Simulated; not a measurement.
**ZrRu (Pm-3m): equation of state with a fit**

Aim: an equation of state with a fit, for ZrRu (Pm-3m), run from a script.

All numbers are computed with the Python package of the program. Level of theory: DFT LDA, plane waves, PAW.

## Step 1: Starting point

The structure is cubic, space group Pm-3m (No. 221). Conventional cell: a = 3.253 Å, b = 3.253 Å, c = 3.253 Å, α = 90.00°, β = 90.00°, γ = 90.00°. Around Zr (site symmetry m-3m) lie 8 Ru at 2.82 Å. Ru (site symmetry m-3m) has 8 Zr at 2.82 Å in its first shell of neighbours.

No structure file is read: the coordinates are typed or built in the script.

## Step 2: The script

run_eos.py reads:

```python
"""Equation of state of ZrRu."""

import warnings

import dft
from ase.eos import EquationOfState
from ase.units import GPa
import numpy as np

vectors0 = np.array([
    [3.253, 0.0, 0.0],
    [0.0, 3.253, 0.0],
    [0.0, 0.0, 3.253],
])
sites = [
    ("Zr", [0.5, 0.5, 0.5]),
    ("Ru", [0.0, 0.0, 0.0]),
]


def make_crystal(cell):
    crystal = dft.Crystal(lattice=dft.Lattice.of(cell))
    for symbol, position in sites:
        crystal = crystal.atom(symbol, position)
    return crystal

warnings.simplefilter("ignore", dft.DeckWarning)

# scale the volume, keep shape and fractions
volumes, energies = [], []
for scale in np.linspace(0.92, 1.08, 7):
    cell = vectors0 * scale ** (1 / 3)
    calculation = (
        make_crystal(cell).calculation()
        .functional(dft.Functional.LDA)
        .occupations(dft.OccupationsMethod.COLD, width=0.1)
        .pseudopotentials("paw")
        .basis(500)
        .kpoints(9, 9, 9)
    )
    summary = calculation.run(threads=1).report
    volumes.append(abs(np.linalg.det(cell)) / len(sites))
    energies.append(summary["free_energy_ev"] / len(sites))
    print(f"V = {volumes[-1]:8.4f} A^3/atom  F = {energies[-1]:.5f} eV/atom")

eos = EquationOfState(volumes, energies, eos="sj")
v0, e0, bulk = eos.fit()
print(f"V0 = {v0:.4f} A^3/atom, E0 = {e0:.5f} eV/atom, B = {bulk / GPa:.1f} GPa")
eos.plot("eos.png")
```

## Step 3: What the engine is handed

The package turns the script's settings into the engine's input (first run):

```yaml
crystal:
  lattice:
    - [3.163831451689939, 0.0, 0.0]
    - [0.0, 3.163831451689939, 0.0]
    - [0.0, 0.0, 3.163831451689939]
  atoms:
    - { symbol: Zr, position: [0.5, 0.5, 0.5] }
    - { symbol: Ru, position: [0.0, 0.0, 0.0] }
basis:
  ecutwfc: 500.0
kpoints:
  mp_grid:
    grid: [9, 9, 9]
hamiltonian:
  xc: lda
  pseudopotentials:
    kind: paw
scf:
  occupations:
    method: cold
    width: 0.1
```

## Step 4: The run

Launch:

```bash
$ python run_eos.py
```

Output:

```text
V =  15.8347 A^3/atom  F = -4918.50065 eV/atom
V =  16.2937 A^3/atom  F = -4918.51925 eV/atom
V =  16.7527 A^3/atom  F = -4918.51996 eV/atom
V =  17.2116 A^3/atom  F = -4918.50495 eV/atom
V =  17.6706 A^3/atom  F = -4918.47623 eV/atom
V =  18.1296 A^3/atom  F = -4918.43566 eV/atom
V =  18.5886 A^3/atom  F = -4918.38482 eV/atom
V0 = 16.5382 A^3/atom, E0 = -4918.52173 eV/atom, B = 210.0 GPa
```

It took 10 s on 1 thread of Arm Neoverse V1, shared host; peak memory 0.39 GiB.

## Step 5: Inputs of later runs

The engine's inputs for some of the other runs:

Run 4, against run 1:

```diff
@@ -3,3 +3,3 @@
-    - [3.163831451689939, 0.0, 0.0]
-    - [0.0, 3.163831451689939, 0.0]
-    - [0.0, 0.0, 3.163831451689939]
+    - [3.253, 0.0, 0.0]
+    - [0.0, 3.253, 0.0]
+    - [0.0, 0.0, 3.253]
```

Run 5, against run 1:

```diff
@@ -3,3 +3,3 @@
-    - [3.163831451689939, 0.0, 0.0]
-    - [0.0, 3.163831451689939, 0.0]
-    - [0.0, 0.0, 3.163831451689939]
+    - [3.281662269807376, 0.0, 0.0]
+    - [0.0, 3.281662269807376, 0.0]
+    - [0.0, 0.0, 3.281662269807376]
```

Run 6, against run 1:

```diff
@@ -3,3 +3,3 @@
-    - [3.163831451689939, 0.0, 0.0]
-    - [0.0, 3.163831451689939, 0.0]
-    - [0.0, 0.0, 3.163831451689939]
+    - [3.3098324225141447, 0.0, 0.0]
+    - [0.0, 3.3098324225141447, 0.0]
+    - [0.0, 0.0, 3.3098324225141447]
```

## Step 6: The runs side by side

From the records of these 7 runs:

```csv
run,volume (Å³/atom),energy from run 3 (meV/atom),SCF cycles,CPU time (s)
1,15.835,19.31,6,1.1
2,16.294,0.71,6,1
3,16.753,0.00,5,0.92
4,17.212,15.02,5,0.91
5,17.671,43.73,5,0.94
6,18.130,84.30,5,1.1
7,18.589,135.15,5,1.1
```

Energies are free energies F = E - TS of the smeared occupations. 

## Step 7: What came out

| quantity | value |
| --- | --- |
| runs compared | 7 |
| range of energy | 135.15 meV/atom |
| lowest point, volume (Å³/atom) | 16.753 |
| equilibrium volume (fit) | 16.54 Å³/atom |
| bulk modulus (fit) | 210 GPa |

**Reading.** A third-order Birch-Murnaghan fit through the 7 points (the script's own form differs a little) has its minimum at 16.54 Å³ an atom, 3.9 % below the typed cell, with a bulk modulus of 210 GPa and dB/dP = 4.0. From that minimum the energy rises by 21.1 meV an atom on the compressed side and 136.9 meV on the expanded side. Notes:
- For a metal this k-point mesh is coarse: on a finer one energies can move by several to tens of meV an atom and pressures by half a GPa or more, differences at one mesh by less.
